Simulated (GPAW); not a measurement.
# CsBr (Fm-3m) in GPAW: convergence with density grid spacing (A)

Aim: find how far density grid spacing (A) must go before the results for CsBr settle, at RPBE. This setting moves, with any that are tied to it; all else stays.

Everything below comes from runs of GPAW 26.7.0. Logs are shortened: lines on timing, memory, paths and dates and some standing lists are left out, and cuts for length are marked. The log counts tension as positive stress, the text compression.

## (1) The crystal as given

Symmetry: Fm-3m, No. 225, cubic system. The conventional cell has a = 7.322 Å, b = 7.322 Å, c = 7.322 Å, α = 90.00°, β = 90.00°, γ = 90.00°. Cs (site symmetry m-3m) has 6 Br at 3.66 Å as nearest neighbours. Around Br (site symmetry m-3m) lie 6 Cs at 3.66 Å.

The cell comes from a database or a generator and needn't be the stable form of this composition.

## (2) With density grid spacing (A) 0.24

run.py

```python
from ase.dft.bandgap import bandgap
from ase.io import read, write
from ase.units import GPa
from gpaw import GPAW, PW

atoms = read('POSCAR')

calc = GPAW(mode=PW(600),
            h=0.24,
            xc='RPBE',
            kpts={'size': (6, 6, 6), 'gamma': True},
            occupations={'name': 'fermi-dirac', 'width': 0.05},
            nbands=16,
            convergence={'density': 1e-05, 'energy': 1e-05},
            maxiter=100,
            txt='gpaw.txt')
atoms.calc = calc
energy = atoms.get_potential_energy()
forces = atoms.get_forces()
stress = atoms.get_stress()
calc.write('gs.gpw')
write('result.traj', atoms)
print(f'Energy: {energy:.6f} eV')
print('Forces (eV/A):')
print(forces.round(4))
print('Stress (GPa):', (stress / GPa).round(3))
print('Fermi level:', round(calc.get_fermi_level(), 4), 'eV')
print(f'Gap: {bandgap(calc)[0]:.4f} eV, direct: {bandgap(calc, direct=True)[0]:.4f} eV')
```

POSCAR

```
CsBr
1.0
    0.0000000000      3.6610350593      3.6610350593
    3.6610350593      0.0000000000      3.6610350593
    3.6610350593      3.6610350593      0.0000000000
Cs Br
1 1
Direct
    0.0000000000      0.0000000000      0.0000000000
    0.5000000000      0.5000000000      0.5000000000
```

Potentials or basis: the program's PAW data sets (release 1.2.1) made for this functional, pw.

Run with:

```console
OMP_NUM_THREADS=1 python run.py
```

It took 12 s on 1 thread of Arm Neoverse V1, shared host; peak memory 0.16 GiB.

What came out:

| Property | Result |
| --- | --- |
| Free energy | -5.7118 eV |
| Pressure | 1.4 GPa |
| Band gap on the k mesh | 4.65 eV, direct |

## (3) With density grid spacing (A) 0.2

Edit run.py of step 2 so:

```diff
@@ -8,3 +8,3 @@
 calc = GPAW(mode=PW(600),
-            h=0.24,
+            h=0.2,
             xc='RPBE',
```

POSCAR is that of step 2.

Potentials or basis: the program's PAW data sets (release 1.2.1) made for this functional, pw.

Run with:

```console
OMP_NUM_THREADS=1 python run.py
```

Wall time 15 s (1 thread of Arm Neoverse V1, shared host); peak memory 0.17 GiB.

Results:

* Free energy: -5.7112 eV
* Pressure: 1.4 GPa
* Band gap on the k mesh: 4.65 eV, direct

## (4) With density grid spacing (A) 0.17

Edit run.py of step 3 so:

```diff
@@ -8,3 +8,3 @@
 calc = GPAW(mode=PW(600),
-            h=0.2,
+            h=0.17,
             xc='RPBE',
```

POSCAR is that of step 3.

Run with:

```console
OMP_NUM_THREADS=1 python run.py
```

Wall time 15 s (1 thread of Arm Neoverse V1, shared host); peak memory 0.19 GiB.

What came out:

```
Free energy            : -5.7108 eV
Pressure               : 1.4 GPa
Band gap on the k mesh : 4.65 eV, direct
```

## (5) With density grid spacing (A) 0.15

Edit run.py of step 4 so:

```diff
@@ -8,3 +8,3 @@
 calc = GPAW(mode=PW(600),
-            h=0.17,
+            h=0.15,
             xc='RPBE',
```

POSCAR is that of step 4.

Run with:

```console
OMP_NUM_THREADS=1 python run.py
```

It took 26 s on 1 thread of Arm Neoverse V1, shared host; peak memory 0.2 GiB.

It converged, with:

```yaml
Free_energy: -5.7106 eV
Pressure: 1.4 GPa
Band_gap_on_the_k_mesh: 4.65 eV, direct
```

## (6) With density grid spacing (A) 0.13

Edit run.py of step 5 so:

```diff
@@ -8,3 +8,3 @@
 calc = GPAW(mode=PW(600),
-            h=0.15,
+            h=0.13,
             xc='RPBE',
```

POSCAR is that of step 5.

Potentials or basis: the program's PAW data sets (release 1.2.1) made for this functional, pw.

Run with:

```console
OMP_NUM_THREADS=1 python run.py
```

Wall time 32 s (1 thread of Arm Neoverse V1, shared host); peak memory 0.22 GiB.

Results (log left out):

| Quantity | Value |
| --- | --- |
| Free energy | -5.7105 eV |
| Pressure | 1.4 GPa |
| Band gap on the k mesh | 4.65 eV, direct |

## (7) With density grid spacing (A) 0.11

Edit run.py of step 6 so:

```diff
@@ -8,3 +8,3 @@
 calc = GPAW(mode=PW(600),
-            h=0.13,
+            h=0.11,
             xc='RPBE',
```

POSCAR is that of step 6.

Run with:

```console
OMP_NUM_THREADS=1 python run.py
```

It took 58 s on 1 thread of Arm Neoverse V1, shared host; peak memory 0.28 GiB.

Results (log left out):

```yaml
Free_energy: -5.7104 eV
Pressure: 1.4 GPa
Band_gap_on_the_k_mesh: 4.65 eV, direct
```

## (8) With density grid spacing (A) 0.09

Edit run.py of step 7 so:

```diff
@@ -8,3 +8,3 @@
 calc = GPAW(mode=PW(600),
-            h=0.11,
+            h=0.09,
             xc='RPBE',
```

POSCAR is that of step 7.

Potentials or basis: the program's PAW data sets (release 1.2.1) made for this functional, pw.

Run with:

```console
OMP_NUM_THREADS=1 python run.py
```

gpaw.txt:

```text
__  _  _
 | _ |_)|_||  |
 |__||  | ||/\| - 26.7.0

Input parameters:
  mode=PW(ecut=600.0),
  convergence={'density': 1e-05, 'energy': 1e-05},
  h=0.09,
  kpts=MonkhorstPack(size=(6, 6, 6), gamma=True),
  maxiter=100,
  nbands=16,
  occupations=Occupations(name='fermi-dirac', width=0.05),
  xc=XC(name='RPBE')

Diagonalizing LCAO Hamiltonian
Converting LCAO to pw mode

                   Br

       Cs

Atoms  # Å, Bohr magnetons
|   | symbol |        x |        y |        z |    initial magnetic moments |
|---|--------|----------|----------|----------|-----------------------------|
| 0 |     Cs | 0.000000 | 0.000000 | 0.000000 | ( 0.0000,  0.0000,  0.0000) |
| 1 |     Br | 3.661035 | 3.661035 | 3.661035 | ( 0.0000,  0.0000,  0.0000) |

Unit cell  # Å
| periodic |        x |        y |        z |  lengths |    angles |
|----------|----------|----------|----------|----------|-----------|
|      yes | 0.000000 | 3.661035 | 3.661035 | 5.177485 | 60.000000 |
|      yes | 3.661035 | 0.000000 | 3.661035 | 5.177485 | 60.000000 |
|      yes | 3.661035 | 3.661035 | 0.000000 | 5.177485 | 60.000000 |

Number of symmetries: 48
Symmetry operations  # r_c * U_cc + t_c -> r_c
|    | kind |            matrix            |
|----|------|------------------------------|
|  0 |  σ   |  1, 0, 0,  1, 0,-1,  1,-1, 0 |
|  1 |  C2  |  1, 0, 0,  1,-1, 0,  1, 0,-1 |
|  2 |  E   |  1, 0, 0,  0, 1, 0,  0, 0, 1 |
|  3 |  σ   |  1, 0, 0,  0, 0, 1,  0, 1, 0 |
|  4 |  C4  |  1, 0,-1,  1, 0, 0,  1,-1, 0 |
|  5 |  S6  |  1, 0,-1,  1,-1, 0,  1, 0, 0 |
|  6 |  σ   |  1, 0,-1,  0, 1,-1,  0, 0,-1 |
|  7 |  C3  |  1, 0,-1,  0, 0,-1,  0, 1,-1 |
|  8 |  S6  |  1,-1, 0,  1, 0, 0,  1, 0,-1 |
|  9 |  C4  |  1,-1, 0,  1, 0,-1,  1, 0, 0 |
| 10 |  C3  |  1,-1, 0,  0,-1, 1,  0,-1, 0 |
| 11 |  σ   |  1,-1, 0,  0,-1, 0,  0,-1, 1 |
| 12 |  σ   |  0, 1, 0,  1, 0, 0,  0, 0, 1 |
| 13 |  C4  |  0, 1, 0,  0, 1,-1, -1, 1, 0 |
| 14 |  C3  |  0, 1, 0,  0, 0, 1,  1, 0, 0 |
| 15 |  S6  |  0, 1, 0, -1, 1, 0,  0, 1,-1 |
[... 129 lines left out ...]

eigensolver:
  PPCG
  Converge bands: occupied
  niter=2

density mixing:
  MSR1-Mixer
  Pratt-step length: 0.05
  Maximum mixing coefficient: 0.75
  Old densities: 10
  SVD Regularization: 0.005
  Good broyden scale: 1.0
  Trust region scale: 1.0
  Backstep threshold: 4.0
  History deletion threshold: 6.0
  Fourier metric: weight=20.0, sigma=0.015

occupation numbers:
  Fermi-Dirac:
    width: 0.0500  # eV

poisson solver:
  ecut: 4800.0  # eV

xc functional:
  name: RPBE with 2 nearest neighbor stencil

convergence criteria:
- Maximum integral of absolute [dens]ity change: 1e-05 electrons / valence electron
- Maximum [total energy] change in last 3 cyles: 1e-05 eV / valence electron
- Maximum integral of absolute [eigenst]ate change: 4e-08 eV^2 / valence electron
maximum number of iterations: 100

SCF iterations
|iter     | |      energy | eigst |  dens |
|---------|-|-------------|-------|-------|
|iter:   1| |   -6.015753 | -1.08 |       |
|iter:   2| |   -5.952969 | -3.11 | -1.20 |
|iter:   3| |   -5.699540 | -2.05 | -1.23 |
|iter:   4| |   -5.707056 | -3.57 | -1.70 |
|iter:   5| |   -5.710097 | -3.93 | -2.09 |
|iter:   6| |   -5.710316 | -4.92 | -2.80 |
|iter:   7| |   -5.710342 | -5.80 | -3.34 |
|iter:   8| |   -5.710343c| -6.93 | -4.11 |
|iter:   9| |   -5.710343c| -8.20c| -5.03c|

Converged in 9 steps
Energy contributions relative to reference atoms: (reference = -282718.620243)

Energy contributions:
  Kinetic:          10.074615
  Coulomb:          -9.235419
  Zero:             -0.043617
  External:          0.000000
  Xc:               -6.505923
  Entropy:          -0.000000
  Spinorbit:         0.000000
  ----------------------------
  Free energy:      -5.710343
  Extrapolated:     -5.710343

dipole moment: (-41.156105, -41.156105, -41.156105)  # |e|*Ang

Fermi level: 2.343
Eigenvalues  # (at kpt = [0.000, 0.000, 0.000])
| band index |      eig [eV] | occ [0-2] |
|------------|---------------|-----------|
|          0 |       -18.808 |     2.000 |
|          1 |       -11.383 |     2.000 |
|          2 |        -5.615 |     2.000 |
|          3 |        -5.615 |     2.000 |
|          4 |        -5.615 |     2.000 |
|          5 |         0.590 |     2.000 |
[... 8 lines left out ...]
|         14 |        10.937 |     0.000 |
|         15 |        16.127 |     0.000 |

Gap: 4.651 eV
Transition (v -> c):
  (s=0, k=0, n=7, [0.00, 0.00, 0.00]) -> (s=0, k=0, n=8, [0.00, 0.00, 0.00])
No difference between direct/indirect transitions

Forces  # eV/Ang
|        x |        y |        z |
|----------|----------|----------|
|  0.00000 | -0.00000 | -0.00000 |  # Cs   0
| -0.00000 |  0.00000 | -0.00000 |  # Br   1

Stress tensor  # eV/Ang^3
|         x |         y |         z |
|-----------|-----------|-----------|
| -0.008678 | -0.000000 | -0.000000 |
| -0.000000 | -0.008678 | -0.000000 |
| -0.000000 | -0.000000 | -0.008678 |

# Writing to gs.gpw (mode='')
```

stdout:

```text
Energy: -5.710343 eV
Forces (eV/A):
[[ 0. -0. -0.]
 [-0.  0. -0.]]
Stress (GPa): [-1.39 -1.39 -1.39 -0.   -0.   -0.  ]
Fermi level: 2.3431 eV
Gap: 4.6511 eV, direct: 4.6511 eV
```

Wall time 98 s (1 thread of Arm Neoverse V1, shared host); peak memory 0.41 GiB.

Results:

```
Free energy            : -5.7103 eV
Pressure               : 1.4 GPa
Band gap on the k mesh : 4.65 eV, direct
```

## (9) The series at a glance

```csv
density grid spacing (A),"energy less the tightest run, at zero smearing (meV/atom)",SCF cycles,CPU time (s),peak memory (GiB)
0.24,-0.71,9,12,0.16
0.2,-0.44,9,15,0.17
0.17,-0.20,9,15,0.19
0.15,-0.14,9,26,0.2
0.13,-0.07,9,32,0.22
0.11,-0.03,9,58,0.28
0.09,0.00,9,98,0.41
```

Against the tightest run, the energy stays within 1 meV/atom from 0.24 on. The tightest run that finished is the yardstick and may itself not be fully converged.

Caveats: spin-orbit coupling is left out, which moves the levels of the heavy elements.
